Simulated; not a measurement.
# CrN (P4/nmm): reference runs

Aim: a first look at CrN with PBE, on the cell as given and on a disturbed one.

Program: an electronic-structure code. These are calculated values, not measurements. Logs are shortened: lines on timing, memory, paths and dates and some standing lists are left out, and cuts for length are marked.

### Step 1. Starting point

The structure is tetragonal, space group P4/nmm (No. 129). The conventional cell has a = 2.932 Å, b = 2.932 Å, c = 4.135 Å, α = 90.00°, β = 90.00°, γ = 90.00°. Cr (site symmetry 4mm) has 6 N at 2.05 to 2.09 Å as nearest neighbours. N (site symmetry 4mm) is surrounded by 6 Cr at 2.05 to 2.09 Å.

The cell is a database's computed one.

### Step 2. Single point, PBE, collinear spin, ferromagnetic start

input.yaml reads:

```yaml
crystal:
  lattice:
    - [2.9323028812, 0.0, 0.0]
    - [0.0, 2.9323028812, 0.0]
    - [0.0, 0.0, 4.134653]
  atoms:
    - { symbol: Cr, position: [0.5, 0.0, 0.26988], spin: 3.0 }
    - { symbol: Cr, position: [0.0, 0.5, 0.73012], spin: 3.0 }
    - { symbol: "N", position: [0.0, 0.5, 0.234995] }
    - { symbol: "N", position: [0.5, 0.0, 0.765005] }
hamiltonian:
  xc: pbe
  pseudopotentials: { kind: paw }
magnetization:
  spin_polarized: true
kpoints:
  mp_grid: { grid: [9, 9, 7] }
scf:
  occupations: { method: fermi_dirac, width: 0.05 }
output:
  forces: true
  stress: true
  eigenvalues: true
```

Potentials or basis: built-in PAW.

On the command line:

```console
dft run input.yaml --threads 2 --pin off --max-ram 5120MiB --backend cpu --events-out ev --progress --plain --runs-dir out
```

What it wrote:

```text
Warning: RAYON_NUM_THREADS=2 ignored (pool sized by the plan → 2); use --threads N
Engine: dft, aarch64-unknown-linux-gnu
Pseudopotentials: kind: paw
Pseudopotential: Cr, paw, valence charge 14, recommended cutoff 420 eV (normal), Cr.paw
Pseudopotential: N, paw, valence charge 5, recommended cutoff 420 eV (normal), N.paw
Functional definition: PBE
  parameter kappa = 0.804
  parameter beta = 0.06672455060314922
  exchange = pbe_x(kappa = kappa, mu = beta*pi^2/3)
  correlation = pbe_c(beta = beta)
Crystal: 4 atoms, lattice volume = 35.551 Å³
Basis set: ecut = 420 eV, 673 PW (Γ), exchange–correlation on 40×40×60 points (8 copies of the dense FFT grid, shifted against one another)
Bands: 27, of which v1, the nominal top of the filled ones, is band 19 counted from 1 (18 counted from 0)
Symmetry: 16 space group operations
Space group: P4/nmm (ITA 129), of the structure as read, at distance tolerance 3.3e-5 Å
Magnetic group: BNS 129.411 (UNI 1071), of the structure as read, at distance tolerance 3.3e-5 Å
k-points: 60 of 567
Non-local potential: Cr, projectors of the file, l = 0: 3, l = 1: 2, l = 2: 3, l = 3: 1
Non-local potential: N, projectors of the file, l = 0: 2, l = 1: 2, l = 2: 1
PAW form: soft (Blöchl's): semilocal exchange-correlation on the pseudo side does not see the compensation charge
PAW one-centre angular grid: Cr, 590 points (default); XC on 64 Gauss nodes
PAW one-centre angular grid: N, 110 points (default); XC on 64 Gauss nodes
Initial density: superposition of atomic densities (chi_scale 0.1, normalization cell, long waves kept (reshape's long-wave potential 0.01 eV rms))
Starting moments: Σ|m| = 6 μB on 2 of 4 sites
Initial wavefunctions: pseudopotential atomic-orbital guess
Functional: x = pbe(κ = 0.804, μ = 0.2195149727645171), c = pbe(β = 0.06672455060314922)
SCF iter   1: F=—  HF=-7527.390880 eV  |F-HF|=—  |Δ(HF+E_count)|=         —  Δρ=1.34e-1 (↑1.34e-1 ↓5.52e-2)  dr2=8.92e0  dr2_m=1.52e0  M=3.398 μB ∫|m|=3.513 μB  β_m=0.30  ethr=3.10e-3  ⟨swp⟩=3.8  Hψ=10874  notcnv=0
Mixer restart at iter 1: flushing history
preconditioner: auto → Kerker (q_TF=auto, 2.759 Å⁻¹)  [metal: Δε(μ)=0.012 eV  Ē_g=9.593 eV  σ=0.050 eV  W_gap=0.06  n_scr=14 (ndim 8)  ℏωp=29.2 eV  f_vac=0.000  D(μ)=4.21/eV (n_scr^D=58)]
spin=Collinear: Kerker preconditioning applied to the charge; magnetization (m = ρ↑ − ρ↓) channel mixes plain (no charge-response kernel on spin).
SCF iter   2: F=—  HF=-7525.408388 eV  |F-HF|=—  |Δ(HF+E_count)|=    1.98e0  Δρ=5.20e-2 (↑5.20e-2 ↓3.16e-2)  dr2=1.90e0  dr2_m=2.00e-1  M=4.005 μB ∫|m|=4.157 μB  β_m=0.39  ethr=3.10e-3  ⟨swp⟩=3.3  Hψ=7000  notcnv=0  defer=70
SCF iter   3: F=—  HF=-7524.804541 eV  |F-HF|=—  |Δ(HF+E_count)|=   6.04e-1  Δρ=2.25e-2 (↑2.25e-2 ↓1.81e-2)  dr2=1.40e-1  dr2_m=6.30e-2  M=4.388 μB ∫|m|=4.566 μB  β_m=0.70  ethr=3.10e-3  ⟨swp⟩=2.2  Hψ=5348  notcnv=0  defer=72
SCF iter   4: F=—  HF=-7524.817519 eV  |F-HF|=—  |Δ(HF+E_count)|=   1.30e-2  Δρ=1.21e-2 (↑1.21e-2 ↓6.97e-3)  dr2=1.36e-2  dr2_m=2.64e-2  M=4.584 μB ∫|m|=4.753 μB  β_m=0.84  ethr=3.68e-4  ⟨swp⟩=2.2  Hψ=5659  notcnv=0  defer=72
SCF iter   5: F=—  HF=-7524.821733 eV  |F-HF|=—  |Δ(HF+E_count)|=   4.21e-3  Δρ=6.08e-3 (↑6.08e-3 ↓2.61e-3)  dr2=5.64e-3  dr2_m=5.63e-3  M=4.663 μB ∫|m|=4.822 μB  β_m=0.92  ethr=3.59e-5  ⟨swp⟩=2.3  Hψ=5534  notcnv=0  defer=72
SCF iter   6: F=—  HF=-7524.819668 eV  |F-HF|=—  |Δ(HF+E_count)|=   2.07e-3  Δρ=7.95e-4 (↑7.45e-4 ↓7.95e-4)  dr2=6.09e-4  dr2_m=2.29e-5  M=4.664 μB ∫|m|=4.814 μB  β_m=0.96  ethr=1.48e-5  ⟨swp⟩=2.3  Hψ=6212  notcnv=0  defer=72
SCF iter   7: F=—  HF=-7524.819725 eV  |F-HF|=—  |Δ(HF+E_count)|=   5.69e-5  Δρ=1.88e-4 (↑1.32e-4 ↓1.88e-4)  dr2=2.62e-5  dr2_m=2.35e-6  M=4.681 μB ∫|m|=4.830 μB  β_m=0.98  ethr=1.60e-6  ⟨swp⟩=2.4  Hψ=5065  notcnv=0  defer=72
SCF iter   8: F=—  HF=-7524.819447 eV  |F-HF|=—  |Δ(HF+E_count)|=   2.77e-4  Δρ=5.18e-5 (↑4.41e-5 ↓5.18e-5)  dr2=2.40e-6  dr2_m=1.10e-7  M=4.683 μB ∫|m|=4.832 μB  β_m=0.99  ethr=6.89e-8  ⟨swp⟩=2.0  Hψ=4806  notcnv=0  defer=72
SCF iter   9: F=—  HF=-7524.819448 eV  |F-HF|=—  |Δ(HF+E_count)|=   5.36e-7  Δρ=2.28e-5 (↑2.28e-5 ↓1.41e-5)  dr2=1.39e-7  dr2_m=8.07e-8  M=4.683 μB ∫|m|=4.831 μB  β_m=0.99  ethr=6.30e-9  ⟨swp⟩=2.0  Hψ=4299  notcnv=0  defer=72
SCF iter  10: F=—  HF=-7524.819448 eV  |F-HF|=—  |Δ(HF+E_count)|=   1.23e-8  Δρ=5.22e-6 (↑5.22e-6 ↓2.84e-6)  dr2=5.58e-9  dr2_m=4.15e-9  M=4.683 μB ∫|m|=4.831 μB  β_m=1.00  ethr=3.65e-10  ⟨swp⟩=2.5  Hψ=4706  notcnv=0  defer=72
SCF iter  11: F=-7524.819448 eV  HF=-7524.819448 eV  |F-HF|=3.80e-10  |Δ(HF+E_count)|=   1.18e-9  Δρ=5.96e-7 (↑5.96e-7 ↓5.67e-7)  dr2=4.90e-10  dr2_m=8.28e-12  M=4.683 μB ∫|m|=4.831 μB  ethr=1.47e-11  ⟨swp⟩=4.0  Hψ=10152  notcnv=0
SCF 1 converged in 11 iterations: F = -7524.819448 eV  dr2 = 4.90e-10
WARN: an SCF from antiferromagnetic starting moments (-3.00, 3.00, 0.00, 0.00 Bohr magnetons, atom by atom) was not made, by what the run has read of turns of its moments that order reads lower: the deck asks for what bars it, or types moments that do (magnetization.spin_polarized, in the input reference, names some of the keys), or the run goes by scf.lower_state_search: light, the default, which as a rule tries one only behind a close that has lost an order of both signs, or on which an open d or half-filled 4f shell of a PAW file has lost a moment that was set nearer to Hund's than to what is left; or, under a Hubbard U, one that names an f shell that the input leaves bare beside given moments, or a larger moment for a shell of low spin that is given one. standard, with a start from the atoms, tries one behind each close (in a relaxation, ahead of its steps or at their end). To set out from that order, type those moments (crystal.atoms[].spin; where shells were raised to Hund's moment, beside crystal.symmetry.detect: false) under scf.lower_state_search: light. The bands of the close that named these starting moments, or of the one ahead of a search that led to it (under cold or Methfessel-Paxton smearing those of the Gaussian ahead of it) read a cost of -407.06 meV for the turn to them, carried on from a small turn (-407.06 by the pairs of d shells alone)
SCF converged after 11 iterations
Magnetization: 4.6831 μB (21.3415 up, 16.6585 down)
Absolute magnetization: 4.8313 μB (∫|ρ↑−ρ↓|, with the PAW one-centre terms)
Spin contamination: 0.0546 ħ² per cell (⟨S²⟩ above its minimum at these occupations)
Per-site moments (μB) at R_I (Å): [(2.0125605082881335, 0.8444576524828126), (2.0125605082881335, 0.8444576524828126), (-0.02934632536033514, 0.8444576524828126), (-0.02934632536033562, 0.8444576524828126)]
Free energy (F): -7524.819448 eV
Harris-Foulkes:  -7524.819448 eV  (|F-HF|=3.80e-10)
Internal energy: -7524.786963 eV  (E = F + TS)
E sigma→0 (E₀):  -7524.803205 eV
Entropy (-TS):   -0.032485 eV (-8.121 meV/atom)
Fermi energy:    17.277340 eV
--- Per-component energies (eV) ---
  E_band       = -284.641425
  E_kinetic    = 945.726677
  E_local      = -2802.215997  (includes V_loc(G=0)·N_el)
  E_nonlocal   = 252.450184
  E_hartree    = 1172.903617
  E_xc         = -398.812608
  E_vxc        = -508.269700  (∫ρ·V_xc dr)
  E_paw        = -2646.317457  (= ΣΔE_a)
  E_vpaw       = -518.141112  (= ΣTr[D̂ρ^β])
  E_aug_tail   = 0.000753  (compensation charges beyond the density's cutoff)
  E_ewald      = -4048.522132
  E_smearing   = -0.032485  (= −TS)
  E_closure    = -0.000000  (closes the sum)
  Σ components = -7524.819448   (vs F -7524.819448, Δ=0.00e0)
--- Forces (eV/Å), atoms counted from 1 ---
  atom   1  Cr    -0.00000000     0.00000000    -0.37757274
  atom   2  Cr    -0.00000000     0.00000000     0.37757274
  atom   3  N      0.00000000     0.00000000     0.27677972
  atom   4  N      0.00000000     0.00000000    -0.27677972
  max |Σ_I F_I| component: 8.67e-19 eV/Å
--- Stress (GPa, compression-positive) ---
       -1.990200       0.000000       0.000000
        0.000000      -1.990200       0.000000
        0.000000       0.000000      -2.230869
  P = ⅓ Tr σ = -2.0704 GPa (-20.704 kbar)
--- Band table (eV; the first three rows and the last of 120) ---
  k-point 0 ↑: bands = ["-55.9552", "-55.9016", "-27.4330", "-27.2840", "-27.2840", "-27.1955", "-27.1804", "-27.1804", "-0.2862", "1.8087", "10.7120", "13.0181", "13.9496", "13.9496", "14.8628", "14.8754", "14.8754", "15.4768", "15.4768", "15.5551", "16.0493", "16.1365", "16.8997", "17.1489", "17.1489", "18.7606", "22.7935"]
  k-point 1 ↑: bands = ["-55.9532", "-55.9037", "-27.4229", "-27.2800", "-27.2800", "-27.2072", "-27.1844", "-27.1844", "-0.1563", "1.7635", "10.5611", "13.0910", "13.8347", "13.8347", "14.1904", "14.5712", "14.5712", "14.7671", "15.8704", "15.8704", "16.0834", "16.8617", "17.2580", "17.2833", "17.2833", "19.0101", "23.2080"]
  k-point 2 ↑: bands = ["-55.9478", "-55.9090", "-27.3951", "-27.2694", "-27.2694", "-27.2389", "-27.1949", "-27.1949", "0.2024", "1.5905", "10.3486", "12.6731", "13.2939", "13.6048", "13.6048", "14.2326", "14.2326", "14.5135", "16.1753", "16.4069", "16.4069", "16.7608", "17.5666", "17.5666", "18.1336", "19.4735", "24.3045"]
  k-point 59 ↓: bands = ["-53.4552", "-53.4543", "-24.9929", "-24.9673", "-24.9671", "-24.9291", "-24.8844", "-24.8740", "2.2031", "2.2232", "11.0271", "11.3160", "11.6200", "12.0813", "12.2504", "12.3914", "17.6504", "17.6946", "19.2380", "19.3799", "19.6905", "19.7404", "19.8160", "20.0651", "20.6320", "20.8163", "29.0871"]
```

Run time: 4.7 s. Hardware: 2 threads of Arm Neoverse V1, shared host; peak memory 0.39 GiB.

What came out:

```
Free energy            : -7524.8194 eV
Pressure               : -2.1 GPa
Largest force          : 0.378 eV/Å
Band gap on the k mesh : none (metal or under the smearing width)
Net moment             : 4.68 μB per cell
Absolute moment        : 4.83 μB per cell
Site moments           : Cr +2.01; N -0.03 μB
```

Forces on the atoms (eV/Å):
```
Cr   0.000  0.000 -0.378
Cr   0.000  0.000  0.378
N    0.000  0.000  0.277
N    0.000  0.000 -0.277
```

Caveat: the magnetic or orbital state may not be the lowest; the pressure holds a Pulay correction of +0.6 GPa for the finite cutoff; only a ferromagnetic start was run, and an antiferromagnetic order may lie lower in energy.

### Step 3. Single point, PBE, collinear spin, ferromagnetic start (atoms moved at random, drawn with an rms of 0.05 Å)

input.yaml reads:

```yaml
crystal:
  lattice:
    - [2.9323028812, 0.0, 0.0]
    - [0.0, 2.9323028812, 0.0]
    - [0.0, 0.0, 4.134653]
  atoms:
    - { symbol: Cr, position: [0.502934, 0.001227, 0.276644], spin: 3.0 }
    - { symbol: Cr, position: [0.009342, 0.510945, 0.721294], spin: 3.0 }
    - { symbol: "N", position: [-0.002109, 0.507569, 0.236386] }
    - { symbol: "N", position: [0.499106, -0.018088, 0.756625] }
hamiltonian:
  xc: pbe
  pseudopotentials: { kind: paw }
magnetization:
  spin_polarized: true
kpoints:
  mp_grid: { grid: [9, 9, 7] }
scf:
  occupations: { method: fermi_dirac, width: 0.05 }
output:
  forces: true
  stress: true
  eigenvalues: true
```

Potentials or basis: built-in PAW.

On the command line:

```console
dft run input.yaml --threads 2 --pin off --max-ram 5120MiB --backend cpu --events-out ev --progress --plain --runs-dir out
```

What it wrote:

```text
Warning: RAYON_NUM_THREADS=2 ignored (pool sized by the plan → 2); use --threads N
[... 9 set-up lines as earlier in the session ...]
Crystal: 4 atoms, lattice volume = 35.551 Å³
Basis set: ecut = 420 eV, 673 PW (Γ), exchange–correlation on 40×40×60 points (8 copies of the dense FFT grid, shifted against one another)
Bands: 27, of which v1, the nominal top of the filled ones, is band 19 counted from 1 (18 counted from 0)
Symmetry: 1 space group operations
Space group: P1 (ITA 1), of the structure as read, at distance tolerance 3.3e-5 Å
Magnetic group: BNS 1.1 (UNI 1), of the structure as read, at distance tolerance 3.3e-5 Å
k-points: 284 of 567 (time reversal used)
[... 3 set-up lines as earlier in the session ...]
[... 42 lines left out ...]
Entropy (-TS):   -0.015664 eV (-3.916 meV/atom)
Fermi energy:    16.971901 eV
--- Per-component energies (eV) ---
  E_band       = -286.886041
  E_kinetic    = 946.223688
  E_local      = -2822.595662  (includes V_loc(G=0)·N_el)
  E_nonlocal   = 252.057021
  E_hartree    = 1182.036557
  E_xc         = -399.113611
  E_vxc        = -508.635145  (∫ρ·V_xc dr)
  E_paw        = -2646.257560  (= ΣΔE_a)
  E_vpaw       = -518.010708  (= ΣTr[D̂ρ^β])
  E_aug_tail   = 0.000862  (compensation charges beyond the density's cutoff)
  E_ewald      = -4037.471152
  E_smearing   = -0.015664  (= −TS)
  E_closure    = 0.000000  (closes the sum)
  Σ components = -7525.135521   (vs F -7525.135521, Δ=0.00e0)
--- Forces (eV/Å), atoms counted from 1 ---
  atom   1  Cr    -0.05841065     0.04239084    -0.94567891
  atom   2  Cr    -0.11125238    -0.23881268     0.83770501
  atom   3  N      0.05351903    -0.18948492    -0.03019756
  atom   4  N      0.11614429     0.38590605     0.13818000
  max |Σ_I F_I| component: 8.55e-6 eV/Å
--- Stress (GPa, compression-positive) ---
       -3.153561       0.630672       0.220189
        0.630671      -3.124950       0.208568
        0.220189       0.208568       1.369324
  P = ⅓ Tr σ = -1.6364 GPa (-16.364 kbar)
--- Band table (eV; the first three rows and the last of 568) ---
  k-point 0 ↑: bands = ["-55.9769", "-53.6040", "-27.3961", "-27.2667", "-27.2665", "-25.0653", "-24.9501", "-24.9285", "-0.1981", "1.8448", "10.8756", "13.3771", "14.0048", "14.0238", "15.0286", "15.0525", "15.4310", "15.7320", "15.8046", "16.4294", "16.7011", "16.7947", "18.0718", "18.9545", "18.9664", "19.7168", "23.0512"]
  k-point 1 ↑: bands = ["-55.9768", "-53.6041", "-27.3959", "-27.2665", "-27.2663", "-25.0675", "-24.9503", "-24.9287", "-0.0694", "1.8000", "10.7311", "13.4141", "13.9001", "13.9379", "14.3640", "14.8008", "14.8582", "16.0016", "16.0720", "16.4512", "16.7280", "17.5875", "18.0612", "19.0631", "19.0754", "19.9716", "23.4720"]
  k-point 2 ↑: bands = ["-55.9767", "-53.6042", "-27.3952", "-27.2660", "-27.2659", "-25.0726", "-24.9507", "-24.9291", "0.2866", "1.6291", "10.5167", "12.9467", "13.4848", "13.7003", "13.7935", "14.5084", "14.5465", "16.1584", "16.4324", "16.6127", "16.9185", "18.0393", "18.3707", "19.3044", "19.3191", "20.4307", "24.5902"]
  k-point 283 ↓: bands = ["-55.9675", "-53.5811", "-27.4088", "-27.3788", "-27.2701", "-25.0707", "-25.0504", "-24.9266", "1.7703", "2.1677", "9.9615", "10.3058", "11.7619", "12.1330", "12.2503", "12.6023", "15.8147", "16.6028", "16.7867", "18.3633", "18.5771", "19.1639", "19.5143", "20.1389", "20.6540", "21.5724", "26.3103"]
```

Wall time 65 s (2 threads of Arm Neoverse V1, shared host); peak memory 0.89 GiB.

Results:

* Free energy: -7525.1355 eV
* Pressure: -1.6 GPa
* Largest force: 0.948 eV/Å
* Band gap on the k mesh: none (metal or under the smearing width)
* Net moment: 0.01 μB per cell
* Absolute moment: 4.78 μB per cell
* Site moments: Cr +1.93, -1.93; N +0.02, -0.01 μB

Forces in eV/Å, atoms in the order of the input:
```
Cr  -0.058  0.042 -0.946
Cr  -0.111 -0.239  0.838
N    0.054 -0.189 -0.030
N    0.116  0.386  0.138
```

Caveat: the pressure holds a Pulay correction of +0.6 GPa for the finite cutoff; the starting moments weren't kept.
